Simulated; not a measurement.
Runs of the program on SbAs. It takes space group R3m (No. 160, trigonal). Conventional cell: a = 4.065 Å, b = 4.065 Å, c = 11.150 Å, α = 90.00°, β = 90.00°, γ = 120.00°. Sb (site symmetry 3m) has 3 As at 2.73 Å as nearest neighbours. Around As (site symmetry 3m) lie 3 Sb at 2.73 Å. The cell is a database's computed one.

| task | level | spin | cutoff (eV) | points for each segment of the path | atoms under strain | q mesh | gap on the mesh (eV) | pressure (GPa) | V0 of scaled cells (Å³/atom) | B0 (GPa) | largest force (eV/Å) |
| --- | --- | --- | --- | --- | --- | --- | --- | --- | --- | --- | --- |
| equation of state | r2SCAN | off | 500 | - | - | - | - | - | 26.53 | (b) | - |
| band structure | PBEsol | SOC, no magnetisation | 420 | 14 | - | - | none | -1.7 | - | - | 0.10 |
| equation of state | LDA | off | 420 | - | - | - | - | - | 25.33 | (a) | - |
| density of states | PBEsol | off | 420 | - | - | - | none | -1.7 | - | - | 0.10 |
| elastic constants | PBEsol | off | 420 | - | relaxed | - | none | -2.0 | - | - | - |
| phonons | PBEsol | off | 420 | 8 | - | 2 × 2 × 2 | none | - | - | - | - |
| band structure | LDA | off | 420 | 14 | - | - | none | -3.0 | - | - | - |
| band structure | r2SCAN | off | 500 | 14 | - | - | none | -0.2 | - | - | 0.06 |

Alike in all rows: potentials or basis built-in PAW; cell as given; k mesh 8 × 8 × 8; smearing fermi-dirac 0.05 eV.

Q: Estimate the missing entries.

A: (a) 69; (b) 63.

Caveats: the PAW data sets come from PBE, with cores solved anew for the run's functional, which leaves a small shift of forces and pressure (some runs); the cell was scaled at fixed shape and fractional positions, which overstates the stiffness of a crystal with free parameters, most of all of layers and chains (some runs); spin-orbit coupling is left out, which moves the levels of the heavy elements (some runs); the PAW data sets were made with another functional, which shifts forces and pressure a little (some runs); elastic constants of metals need much finer meshes, so these are rough (some runs).

A k mesh can miss the band edges, and rows without SOC leave out spin-orbit coupling on As, Sb.

A gap of «none» marks a metal or a gap under the smearing width.

Timing: 8 timed runs behind this needed 16 s to 5.5 min of wall time each (median 54 s), on 2 threads of Intel Xeon at 2.5 GHz (Skylake/Cascade Lake). For example: LDA band structure (2 atoms), 18 s; r2SCAN band structure (2 atoms), 31 s; LDA equation of state (2 atoms), 46 s; r2SCAN equation of state (2 atoms), 1.8 min; PBEsol elastic-constant run (2 atoms), 5 min; PBEsol phonon run, 5.5 min. Launch command of the longest: `dft run input.yaml --threads 2 --pin off --max-ram 5632MiB --backend cpu --events-out ev --progress --plain --runs-dir out`. The times give a sense of scale, and aren't a controlled comparison. The hosts were shared, and the program was a development build.
